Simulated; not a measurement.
# ZrN: the cost of one run

Program: an electronic-structure code. Level of theory: DFT PBEsol, scalar-relativistic, plane waves, PAW. These are calculated values, not measurements.

## (1) The system as given

It takes space group Fm-3m (No. 225, cubic). Conventional cell: a = 4.553 Å, b = 4.553 Å, c = 4.553 Å, α = 90.00°, β = 90.00°, γ = 90.00°. Zr (site symmetry m-3m) is surrounded by 6 N at 2.28 Å. Around N (site symmetry m-3m) lie 6 Zr at 2.28 Å.

Coordinates:

```cif
data_structure
_symmetry_space_group_name_H-M 'Fm-3m'
_symmetry_Int_Tables_number 225
_cell_length_a 4.5528
_cell_length_b 4.5528
_cell_length_c 4.5528
_cell_angle_alpha 90.000
_cell_angle_beta 90.000
_cell_angle_gamma 90.000
_cell_volume 94.37
loop_
_atom_site_label
_atom_site_type_symbol
_atom_site_symmetry_multiplicity
_atom_site_Wyckoff_symbol
_atom_site_fract_x
_atom_site_fract_y
_atom_site_fract_z
_atom_site_occupancy
Zr1 Zr 4 a 0.00000 0.00000 0.00000 1
N1 N 4 b 0.50000 0.00000 0.00000 1
```

It is the result of an earlier relaxation at this level (volume 11.80 Å³/atom; gap on the mesh: none (metal)).

## (2) Setting up the map

The energy is mapped over a normal mode and a strain (zone-centre modes of the cell shown) (x along [1 0 0], y along [0 1 0], z along [0 0 1] of the conventional cell).

The axes are (1) amplitude of mode 4 (499 cm⁻¹), largest displacement in the unstrained cell: 7 values from −0.09 Å; (2) strain +e along z and -e/2 along x and y: 7 values from −7.00 %.

Nothing else is relaxed (the pattern is fixed in fractional coordinates). Energies count from the relaxed high-symmetry cell. Points are written as (first, second).

The modes come from a phonon run on the reference cell, made beforehand.

The patterns, per unit of each coordinate (Å):

| atom | x1 | y1 | z1 |
| --- | --- | --- | --- |
| Zr1 | -0.154 | 0.000 | 0.000 |
| N2 | 1.000 | 0.000 | 0.000 |

## (3) The run at (0.00 Å, −7.00 %)

The input, input.yaml:

```yaml
crystal:
  lattice:
    - [0.0, 2.3560824606, 2.1170596023]
    - [2.3560824606, 0.0, 2.1170596023]
    - [2.3560824606, 2.3560824606, 0.0]
  atoms:
    - { symbol: Zr, position: [0.0, 0.0, 0.0] }
    - { symbol: "N", position: [0.5, 0.5, 0.5] }
basis:
  ecutwfc: 520.0
kpoints:
  mp_grid: { grid: [16, 16, 16] }
hamiltonian:
  xc: pbesol
  pseudopotentials: { kind: paw, paw: { folder: soft_1 } }
scf:
  occupations: { method: gaussian, width: 0.15 }
output:
  forces: true
  stress: true
  eigenvalues: true
```

On the command line:

```bash
$ dft run input.yaml --threads 1 --pin off --max-ram 2048MiB --backend cpu --events-out ev --progress --plain --runs-dir out
```

What time and memory should one allow on 1 thread of Arm Neoverse N1, shared host?

About 12 s, with a peak of 0.39 GiB.
